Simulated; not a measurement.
Runs of the program on SrCo2As2. The structure is tetragonal, space group I4/mmm (No. 139). Conventional cell: a = 3.982 Å, b = 3.982 Å, c = 11.449 Å, α = 90.00°, β = 90.00°, γ = 90.00°. Around Sr (site symmetry 4/mmm) lie 8 As at 3.29 Å and 8 Co at 3.49 Å. Around As (site symmetry 4mm) lie 4 Co at 2.30 Å. Co (site symmetry -4m2) has 4 As at 2.30 Å as nearest neighbours. The cell is a database's computed one.

```tsv
spin	fixed moment (μB)	pressure (GPa)	moment (μB)	largest force (eV/Å)
collinear, ferromagnetic start	3.0	-0.4	3.00	0.52
collinear, program default start	0.0	-2.9	0.00	0.27
collinear, ferromagnetic start	1.0	-2.6	1.00	0.28
collinear, ferromagnetic start	8.0	15.8	8.00	2.30
collinear, ferromagnetic start	2.0	-1.9	2.00	(b)
collinear, ferromagnetic start	5.0	4.8	5.00	1.43
collinear, ferromagnetic start	6.0	(a)	6.00	1.90
collinear, ferromagnetic start	4.0	1.9	4.00	0.96
```

Alike in all rows: task single point; level PBEsol; potentials or basis built-in PAW; cell as given; k mesh 8 × 8 × 8; cutoff (eV) 420; smearing fermi-dirac 0.05 eV.

Estimate the missing entries.

(a) 8.4; (b) 0.22.

Caveats: the total moment is fixed, so each spin has its own Fermi level; the PAW data sets come from PBE, with cores solved anew for the run's functional, which leaves a small shift of forces and pressure; the thresholds are loose for stress; forces of over 1 eV/Å show positions far from the minimum, so gaps and moduli don't describe the material at rest (some runs).

Time and hardware: 8 timed runs behind this (PBEsol single point; inputs of 5 atoms) needed 16 to 23 s of wall time each (median 19 s), on 2 threads of Intel Xeon Platinum 8259CL (Skylake/Cascade Lake). Launch command: `dft run input.yaml --threads 2 --pin off --max-ram 5632MiB --backend cpu --events-out ev --progress --plain --runs-dir out`. The hosts were shared with other jobs. The program was a development build.
